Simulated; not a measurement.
# Nb2O5: zone-centre modes

These are results of an electronic-structure code, DFT PBEsol, scalar-relativistic, plane waves, PAW, not measurements. The runs took a 420 eV cutoff, a Γ-centred 8×8×6 mesh and Gaussian smearing (0.05 eV). No spin polarisation.

Reference structure (relaxed at this level; it needn't be the usual structure):

```
CELL_PARAMETERS angstrom
2.98075 -2.54495 0.00800
2.98075 2.54495 0.00800
-2.68696 0.00000 5.07490
ATOMIC_POSITIONS crystal
Nb 0.76627 0.85137 0.70738
Nb 0.14863 0.23373 0.29262
O 0.72293 0.27707 0.50000
O 0.21809 0.63755 0.65087
O 0.11214 0.24251 0.95965
O 0.75749 0.88786 0.04035
O 0.36245 0.78191 0.34913
```

Harmonic modes by finite displacements of 0.02 Å, without the LO–TO term.

Q: At this geometry, is the structure stable against these modes?

A: Yes: no mode is imaginary beyond 10 cm⁻¹, and only the three translations lie near zero.

Q: List the wavenumbers in cm⁻¹.

A: 0, 0, 0, 98, 169, 227, 255, 262, 332, 345, 402, 406, 458, 477, 517, 525, 558, 664, 684, 726, 736.

Cost: 1 run of about 16 core-minutes, on Arm Neoverse V2 (shared hosts).